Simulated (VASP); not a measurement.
A run of VASP 6.6.1 is set up as follows.

The input INCAR:

```
PREC = Accurate ; ENCUT = 520
EDIFF = 1E-7 ; ISMEAR = 0
SIGMA = 0.03 ; LREAL = F
LASPH = T ; NELM = 80
ALGO = Fast ; ISIF = 2
LWAVE = F ; LCHARG = F
LMAXMIX = 4 ; LDIPOL = T
IDIPOL = 3 ; DIPOL = 0.5 0.5 0.500
GGA = PE ; IVDW = 12
NBANDS = 31 ; LVHAR = T
LVACPOTAV = T ; KPAR = 2
```

File KPOINTS:

```
regular mesh
0
Gamma
  9 9 1
```

POSCAR

```
PtSe2                                   
1.0
    3.7340712617      0.0000000000      0.0000000000
   -1.8670356309      3.2338005684      0.0000000000
    0.0000000000      0.0000000000     25.5930000000
  Se              Pt            
     4     2
Direct
     0.6666666699999979    0.3333333300000021    0.3514382667284944
     0.3333333300000021    0.6666666699999979    0.4534454163881135
     0.6666666699999979    0.3333333300000021    0.5465545836118865
     0.3333333300000021    0.6666666699999979    0.6485617332715058
     0.0000000000000000    0.0000000000000000    0.4030552250094483
     0.0000000000000000    1.0000000000000000    0.5969447749905515
```

File KPOINTS_OPT:

```
explicit points
67
Reciprocal
 0.0000000000  0.0000000000  0.0000000000 1
 0.0357142900  0.0000000000  0.0000000000 1
 0.0714285700  0.0000000000  0.0000000000 1
 0.1071428600  0.0000000000  0.0000000000 1
 0.1428571400  0.0000000000  0.0000000000 1
 0.1785714300  0.0000000000  0.0000000000 1
 0.2142857100  0.0000000000  0.0000000000 1
 0.2500000000  0.0000000000  0.0000000000 1
 0.2857142900  0.0000000000  0.0000000000 1
 0.3214285700  0.0000000000  0.0000000000 1
 0.3571428600  0.0000000000  0.0000000000 1
 0.3928571400  0.0000000000  0.0000000000 1
 0.4285714300  0.0000000000  0.0000000000 1
 0.4642857100  0.0000000000  0.0000000000 1
 0.5000000000  0.0000000000  0.0000000000 1
 0.4791666700  0.0416666700  0.0000000000 1
 0.4583333300  0.0833333300  0.0000000000 1
 0.4375000000  0.1250000000  0.0000000000 1
 0.4166666700  0.1666666700  0.0000000000 1
 0.3958333300  0.2083333300  0.0000000000 1
 0.3750000000  0.2500000000  0.0000000000 1
 0.3541666700  0.2916666700  0.0000000000 1
 0.3333333300  0.3333333300  0.0000000000 1
 0.3137254900  0.3137254900  0.0000000000 1
 0.2941176500  0.2941176500  0.0000000000 1
 0.2745098000  0.2745098000  0.0000000000 1
 0.2549019600  0.2549019600  0.0000000000 1
 0.2352941200  0.2352941200  0.0000000000 1
 0.2156862700  0.2156862700  0.0000000000 1
 0.1960784300  0.1960784300  0.0000000000 1
 0.1764705900  0.1764705900  0.0000000000 1
 0.1568627500  0.1568627500  0.0000000000 1
 0.1372549000  0.1372549000  0.0000000000 1
 0.1176470600  0.1176470600  0.0000000000 1
 0.0980392200  0.0980392200  0.0000000000 1
 0.0784313700  0.0784313700  0.0000000000 1
 0.0588235300  0.0588235300  0.0000000000 1
 0.0392156900  0.0392156900  0.0000000000 1
 0.0196078400  0.0196078400  0.0000000000 1
 0.0000000000  0.0000000000  0.0000000000 1
 0.0000000000  0.0000000000  0.0000000000 1
 0.0071123200 -0.0035561600  0.0000000000 1
-0.0071123200  0.0035561600  0.0000000000 1
 0.0207442600 -0.0103721300  0.0000000000 1
-0.0207442600  0.0103721300  0.0000000000 1
 0.0000000000  0.0061594500  0.0000000000 1
-0.0000000000 -0.0061594500  0.0000000000 1
 0.0000000000  0.0179650500  0.0000000000 1
-0.0000000000 -0.0179650500  0.0000000000 1
 0.5000000000  0.0000000000  0.0000000000 1
 0.5071123200 -0.0035561600  0.0000000000 1
 0.4928876800  0.0035561600  0.0000000000 1
 0.5207442600 -0.0103721300  0.0000000000 1
 0.4792557400  0.0103721300  0.0000000000 1
 0.5000000000  0.0061594500  0.0000000000 1
 0.5000000000 -0.0061594500  0.0000000000 1
 0.5000000000  0.0179650500  0.0000000000 1
 0.5000000000 -0.0179650500  0.0000000000 1
 0.3333333300  0.3333333300  0.0000000000 1
 0.3404456500  0.3297771700  0.0000000000 1
 0.3262210100  0.3368894900  0.0000000000 1
 0.3540775900  0.3229612000  0.0000000000 1
 0.3125890700  0.3437054600  0.0000000000 1
 0.3333333300  0.3394927800  0.0000000000 1
 0.3333333300  0.3271738800  0.0000000000 1
 0.3333333300  0.3512983800  0.0000000000 1
 0.3333333300  0.3153682800  0.0000000000 1
```

Potentials or basis: VASP PAW PBE potentials, release 64 (Se, Pt).

Launch:

```bash
$ cat potpaw_PBE.64/Se/POTCAR potpaw_PBE.64/Pt/POTCAR > POTCAR
$ mpirun -np 2 vasp_std > vasp.out
```

Problem. Predict the largest force.

Solution. 0.004 eV/Å.

Problem. What does it give for the band gap on the k mesh?

Solution. 0.35 eV, indirect (least direct gap 0.79 eV).

Problem. What does it give for the ionisation potential of the upper face?

Solution. 4.81 eV.

Forces in eV/Å, atoms in the order of the input:
```
Se   0.000  0.000  0.002
Se   0.000  0.000  0.004
Se   0.000  0.000 -0.004
Se   0.000  0.000 -0.002
Pt   0.000  0.000  0.001
Pt   0.000  0.000 -0.001
```

Caveat: spin-orbit coupling is left out, which moves the levels of the heavy elements. PBE gaps usually lie below the measured ones, often by a third to a half.

The PBE+D3(BJ) band structure behind this (6 atoms in its input) needed 7.3 min of wall time on 2 MPI ranks of Intel Xeon Platinum 8259CL (Skylake/Cascade Lake). The host was shared with other jobs.
